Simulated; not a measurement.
The cell is COD entry 1509537, as deposited and not checked against the literature; nothing was relaxed.

An input for ScAg and the output that it gave: DFT, PBE, all-electron LAPW, scalar-relativistic.

```yaml
crystal:
  lattice:
    - [3.412, 0.0, 0.0]
    - [0.0, 3.412, 0.0]
    - [0.0, 0.0, 3.412]
  atoms:
    - { symbol: Sc, position: [0.5, 0.5, 0.5] }
    - { symbol: Ag, position: [0.0, 0.0, 0.0] }
kpoints:
  mp_grid: { grid: [12, 12, 12] }
  band_path:
    path:
      - [0.0, 0.0, 0.0]
      - [0.0, 0.5, 0.0]
      - [0.5, 0.5, 0.0]
      - [0.0, 0.0, 0.0]
      - [0.5, 0.5, 0.5]
      - [0.0, 0.5, 0.0]
      - [0.5, 0.5, 0.5]
      - [0.5, 0.5, 0.0]
    npoints: 8
scf:
  occupations: { method: fermi_dirac, width: 0.03 }
hamiltonian:
  xc: pbe
  pseudopotentials: { kind: all_electron, lapw: { basis_error: 0.001 } }
output:
  forces: true
  stress: true
  eigenvalues: true
  fatbands: true
  populations: true
  dos: { projected: true, de: 0.2, e_range: [-14, 8] }
```

The log:

```
Sc: projections on atomic orbitals take those of the free atom 1s2 2s2 2p6 3s2 3p6 3d1 4s2, of charge +0.00 (hamiltonian.pseudopotentials.projection_atoms)
Ag: projections on atomic orbitals take those of the free atom 1s2 2s2 2p6 3s2 3p6 3d10 4s2 4p6 4d10 5s1, of charge +0.00 (hamiltonian.pseudopotentials.projection_atoms)
LAPW: plane waves up to 7.510 Å⁻¹, error target 1.0e-3 eV per atom; small_component_spin mean_spin; Sc in spheres of 1.439 Å, 11 of its electrons in bands, Dirac shells []; Ag in spheres of 1.516 Å, 19 of its electrons in bands, Dirac shells []
Engine: dft
Pseudopotentials: kind: all_electron
Pseudopotential: Sc, LAPW, valence charge 11, Koelling and Harmon's equation, gaussian nucleus
Pseudopotential: Ag, LAPW, valence charge 19, Koelling and Harmon's equation, gaussian nucleus
Functional definition: PBE
  parameter kappa = 0.804
  parameter beta = 0.06672455060314922
  exchange = pbe_x(kappa = kappa, mu = beta*pi^2/3)
  correlation = pbe_c(beta = beta)
Crystal: 2 atoms, lattice volume = 39.722 Å³
Basis set: ecut = 214.90935015167875 eV, 257 PW (Γ), exchange–correlation at level 2
Bands: 19, of which v1, the nominal top of the filled ones, is band 15 counted from 1 (14 counted from 0)
Symmetry: 48 space group operations
Space group: Pm-3m (ITA 221), of the structure as read, at distance tolerance 3.4e-5 Å
k-points: 84 of 1728
Non-local potential: Sc, projectors of the file, none
Non-local potential: Ag, projectors of the file, none
Initial density: superposition of atomic densities (chi_scale 0.1, normalization cell, long waves kept (reshape's long-wave potential 0.00 eV rms))
Initial wavefunctions: plane waves of lowest kinetic energy (no species holds an atomic orbital)
Functional: x = pbe(κ = 0.804, μ = 0.2195149727645171), c = pbe(β = 0.06672455060314922)
iter 1 solved again at ethr=8.31e-4 eV; its pass at ethr=1.00e-1 eV (dr2=2.49e-1 eV) is discarded
SCF iter   1: F=—  HF=-165453.295123 eV  |F-HF|=—  |Δ(HF+E_count)|=         —  Δρ=2.54e-2  dr2=2.50e-1  ethr=8.31e-4  ⟨swp⟩=2.2  Hψ=11727  notcnv=0
preconditioner: auto → none  [metal: Δε(μ)=0.028 eV  Ē_g=5.002 eV  σ=0.030 eV  W_gap=0.22  n_scr=6 (ndim 8)  ℏωp=22.0 eV  f_vac=0.000  D(μ)=2.17/eV (n_scr^D=18)  sad-step TF]
SCF iter   2: F=—  HF=-165453.142630 eV  |F-HF|=—  |Δ(HF+E_count)|=   1.52e-1  Δρ=2.12e-2  dr2=3.93e-1  ethr=8.31e-4  ⟨swp⟩=3.0  Hψ=5850  notcnv=0
iter 3 solved again at ethr=4.54e-5 eV; its pass at ethr=8.31e-4 eV (dr2=1.36e-2 eV) is discarded
SCF iter   3: F=—  HF=-165452.437722 eV  |F-HF|=—  |Δ(HF+E_count)|=   7.05e-1  Δρ=5.61e-3  dr2=1.36e-2  ethr=4.54e-5  ⟨swp⟩=2.0  Hψ=8594  notcnv=0
SCF iter   4: F=—  HF=-165452.435117 eV  |F-HF|=—  |Δ(HF+E_count)|=         —  Δρ=2.14e-3  dr2=1.18e-3  ethr=4.53e-5  ⟨swp⟩=2.0  Hψ=4829  notcnv=0
the basis was enlarged: its passes take 165.0 KiB over the memory plan, 1 of 1 planned eigensolver slots
SCF iter   5: F=—  HF=-165452.434885 eV  |F-HF|=—  |Δ(HF+E_count)|=   2.32e-4  Δρ=2.69e-4  dr2=4.49e-5  ethr=3.93e-6  ⟨swp⟩=2.6  Hψ=4817  notcnv=0
SCF iter   6: F=—  HF=-165452.434859 eV  |F-HF|=—  |Δ(HF+E_count)|=   2.56e-5  Δρ=9.59e-5  dr2=7.20e-6  ethr=1.50e-7  ⟨swp⟩=2.9  Hψ=4854  notcnv=0
SCF iter   7: F=—  HF=-165452.434855 eV  |F-HF|=—  |Δ(HF+E_count)|=   4.38e-6  Δρ=2.05e-5  dr2=2.28e-7  ethr=2.40e-8  ⟨swp⟩=2.3  Hψ=4763  notcnv=0
SCF iter   8: F=-165452.434855 eV  HF=-165452.434855 eV  |F-HF|=8.73e-10  |Δ(HF+E_count)|=   1.01e-7  Δρ=1.87e-6  dr2=9.19e-10  ethr=7.60e-10  ⟨swp⟩=2.9  Hψ=4874  notcnv=0
SCF 1 converged in 8 iterations: F = -165452.434855 eV  dr2 = 9.19e-10
NSCF: frozen V_eff on 57 k-points
SCF converged after 8 iterations
Free energy (F): -165452.434855 eV
Harris-Foulkes:  -165452.434855 eV  (|F-HF|=8.73e-10)
Internal energy: -165452.432071 eV  (E = F + TS)
E sigma→0 (E₀):  -165452.433463 eV
Entropy (-TS):   -0.002783 eV (-1.392 meV/atom)
Fermi energy:    14.506762 eV
--- Per-component energies (eV) ---
  E_band       = -418.053834
  E_kinetic    = 172226.920604
  E_xc         = -5129.736991
  E_electrostatic = -332549.615685  (all electrons and nuclei)
  E_smearing   = -0.002783  (= −TS)
  E_closure    = 0.000000  (closes the sum)
  E_atoms      = -165444.578341  (free atoms, spherical and without spin; not in F)
  Σ components = -165452.434855   (vs F -165452.434855, Δ=0.00e0)
  Basis errors (estimates in eV, not in F): energy 2.0e-4 per atom: plane waves 1.5e-4 (8.0e-5 summed), levels above the bands 1.8e-47, relativity 4.2e-8, radial functions 4.1e-5, core shells 1.7e-7; eigenvalues (radial functions only) 1.5e-6; not estimated: angular momenta, meshes, grids; target (lapw.basis_error) 1.0e-3; muffin-tin radii Sc 1.439 Å, Ag 1.516 Å
--- Forces (eV/Å), atoms counted from 1 ---
  atom   1  Sc    -0.00000000     0.00000000     0.00000000
  atom   2  Ag    -0.00000000    -0.00000000     0.00000000
  max |Σ_I F_I| component: 6.71e-30 eV/Å
--- Stress (GPa, compression-positive) ---
        1.869838       0.000000       0.000000
        0.000000       1.869838       0.000000
        0.000000       0.000000       1.869838
  P = ⅓ Tr σ = 1.8698 GPa (18.698 kbar)
--- Band table (eV; the first three rows and the last of 84) ---
  k-point 0: bands = ["-78.1156", "-41.5525", "-41.5525", "-41.5525", "-35.5902", "-14.1334", "-14.1334", "-14.1334", "7.6652", "8.7928", "8.7928", "9.8074", "9.8074", "9.8074", "15.0402", "15.0402", "17.1539", "17.1539", "17.1539"]
  k-point 1: bands = ["-78.1156", "-41.5532", "-41.5524", "-41.5524", "-35.5893", "-14.1432", "-14.1328", "-14.1328", "7.7713", "8.8131", "8.8381", "9.7923", "9.7923", "9.8152", "15.0112", "15.0370", "16.9887", "16.9887", "17.1381"]
  k-point 2: bands = ["-78.1155", "-41.5552", "-41.5523", "-41.5523", "-35.5870", "-14.1700", "-14.1310", "-14.1310", "8.0751", "8.8695", "8.9752", "9.7512", "9.7512", "9.8367", "14.9306", "14.9689", "16.6156", "16.6156", "17.0951"]
  k-point 83: bands = ["-78.1144", "-41.5612", "-41.5612", "-41.5612", "-35.5562", "-14.2447", "-14.2447", "-14.2447", "9.0972", "9.0972", "9.0972", "10.3554", "10.3554", "13.2688", "13.2688", "13.2688", "17.6861", "17.6861", "18.2003"]
--- Löwdin populations: 2 sites ---
  site symbol       q [e]
     0     Sc     20.8591
     1     Ag     46.8105
  spilling = 0.004859 (of n_electrons = 68.000000)
```

Timing: the run behind this (2 atoms in its input) needed 12 s (wall time) on one thread (processor not recorded). The program was a development build.
